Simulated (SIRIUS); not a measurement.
## MgZnO2: equation of state with PBEsol

Crystal: MgZnO2.

```
CELL_PARAMETERS angstrom
1.52181 0.87862 4.94647
-1.52181 0.87862 4.94647
0.00000 -1.75724 4.94647
ATOMIC_POSITIONS crystal
Zn 0.50000 0.50000 0.50000
Mg 0.00000 0.00000 0.00000
O 0.74709 0.74709 0.74709
O 0.25291 0.25291 0.25291
```

The cell comes from a database or a generator and needn't be the stable form of this composition.

```yaml
Program: SIRIUS 7.12.0
Task: equation of state
Functional: PBEsol
Potentials_or_basis: all-electron FP-LAPW
Cutoff: 283 eV
Basis: apw+lo standard
k_mesh: 10 × 10 × 10
Occupations: fermi-dirac, width 0.05 eV
Spin: no spin polarisation
```

```
Equilibrium volume                        : 9.51 Å³/atom
Bulk modulus at fixed shape and positions : 172 GPa
Pressure derivative of the bulk modulus   : 4.5
```

Energy against volume, from the lowest point:
```
volume (Å³/atom)  energy (meV/atom)
           9.326               1.99
           9.524               0.00
           9.722               2.40
           9.921               8.79
          10.119              18.68
          10.318              31.72
          10.516              47.57
```

All runs of the series together: 38 min on 2 threads of Arm Neoverse V2, on a shared host.

Caveat: the cell was scaled at fixed shape and fractional positions, which overstates the stiffness of a crystal with free parameters, most of all of layers and chains.
